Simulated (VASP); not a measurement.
Input of a VASP 6.6.1 run:

Contents of POSCAR:

```
AlAs
1.0
    0.0000000000      2.8304000000      2.8304000000
    2.8304000000      0.0000000000      2.8304000000
    2.8304000000      2.8304000000      0.0000000000
As Al
1 1
Direct
    0.7500000000      0.7500000000      0.7500000000
    0.0000000000      0.0000000000      0.0000000000
```

The input INCAR.step1:

```
ALGO = Normal
EDIFF = 1E-8
EDIFFG = -0.002
ENCUT = 600
IBRION = 2
ISIF = 3
ISMEAR = 0
LASPH = True
LCHARG = False
LREAL = False
LWAVE = False
NELM = 80
NSW = 40
PREC = Accurate
SIGMA = 0.02
```

INCAR.step2

```
ALGO = Normal
EDIFF = 1E-8
ENCUT = 600
IBRION = 6
ISIF = 3
ISMEAR = 0
LASPH = True
LCHARG = False
LREAL = False
LWAVE = False
NELM = 80
NFREE = 2
NSW = 1
POTIM = 0.015
PREC = Accurate
SIGMA = 0.02
```

The input KPOINTS:

```
k-points
0
Gamma
  6 6 6
```

Potentials or basis: VASP PAW LDA potentials, release 64 (As, Al).

The run is started by

```bash
$ cat potpaw_LDA.64/As/POTCAR potpaw_LDA.64/Al/POTCAR > POTCAR
$ cp INCAR.step1 INCAR
$ mpirun -np 1 vasp_std > vasp.out
$ cp CONTCAR POSCAR
$ cp INCAR.step2 INCAR
$ mpirun -np 1 vasp_std > vasp.out
```

Task: Estimate the elastic constants C11, C12, C44.

Result: 113, 57, 54 GPa.

Task: Estimate the Voigt bulk modulus.

Result: 76 GPa.

Task: What does it give for the space group after relaxing (to 0.05 Å)?

Result: F-43m (No. 216).

Task: Estimate the relaxed cell.

Result: a = 3.987 Å, b = 3.987 Å, c = 3.987 Å, α = 60.00°, β = 60.00°, γ = 60.00°.

Final structure:
```cif
data_structure
_symmetry_space_group_name_H-M 'P 1'
_symmetry_Int_Tables_number 1
_cell_length_a 3.9868
_cell_length_b 3.9868
_cell_length_c 3.9868
_cell_angle_alpha 60.000
_cell_angle_beta 60.000
_cell_angle_gamma 60.000
_cell_volume 44.81
loop_
_atom_site_label
_atom_site_type_symbol
_atom_site_fract_x
_atom_site_fract_y
_atom_site_fract_z
_atom_site_occupancy
As1 As 0.75000 0.75000 0.75000 1
Al1 Al 0.00000 0.00000 0.00000 1
```

The LDA elastic-constant run behind this (2 atoms in its input) took 70 s (wall time) on one MPI rank of Intel Xeon 6975P-C (Granite Rapids). The host was shared with other jobs.
